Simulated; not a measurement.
## Ga: the effect of target pressure

Ga:

```xyz
4
Lattice="2.2615 -3.8305 0.0000 2.2615 3.8305 0.0000 0.0000 0.0000 4.5240" Properties=species:S:1:pos:R:3 pbc="T T T"
Ga    2.2615    1.1867    1.8956
Ga    2.2615    2.6438    4.1576
Ga    2.2615   -1.1867    2.6284
Ga    2.2615   -2.6438    0.3664
```

Alike in all runs:

```yaml
Program: an electronic-structure code
Task: relaxation of cell and atoms
Functional: PBEsol
Potentials_or_basis: built-in PAW
Cutoff: "420 eV (not typed: the program's choice for these potentials)"
k_mesh: 7 × 7 × 6
Occupations: fermi-dirac, width 0.05 eV
Spin: no spin polarisation
```

Each run relaxes the cell or the atoms first.

| target pressure | relaxed volume (Å³/atom) |
| --- | --- |
| 0 GPa | 19.01 |
| 2 GPa | 18.46 |
| 5 GPa | 17.77 |
| 10 GPa | 16.87 |
| 20 GPa | ? |
| 30 GPa | 14.71 |

Question: What does the run with target pressure 20 GPa give?

Answer: Relaxed volume 15.61 Å³/atom.

Worked out: In Murnaghan's law V^(-B') rises as a straight line in P. The other rows fit best with B' = 4.3, V0 = 19.01 Å³/atom and B0 = 64 GPa, which gives 15.60 Å³/atom at 20 GPa, against the run's 15.61.

Caveats: the plane-wave basis is chosen anew once the cell has moved, so the energies of steps on either side of that aren't comparable; the PAW data sets come from PBE, with cores solved anew for the run's functional, which leaves a small shift of forces and pressure; the volume moved by over 15 % (some runs).

Timing: 6 timed runs behind this (PBEsol cell relaxation; inputs of 4 atoms) took 34 to 55 s of wall time each (median 41 s), on 2 threads of Arm Neoverse V1. Launch command: `dft run input.yaml --threads 2 --pin off --max-ram 5632MiB --backend cpu --events-out ev --progress --plain --runs-dir out`. The hosts were shared, so the times are rough. The program was a development build.
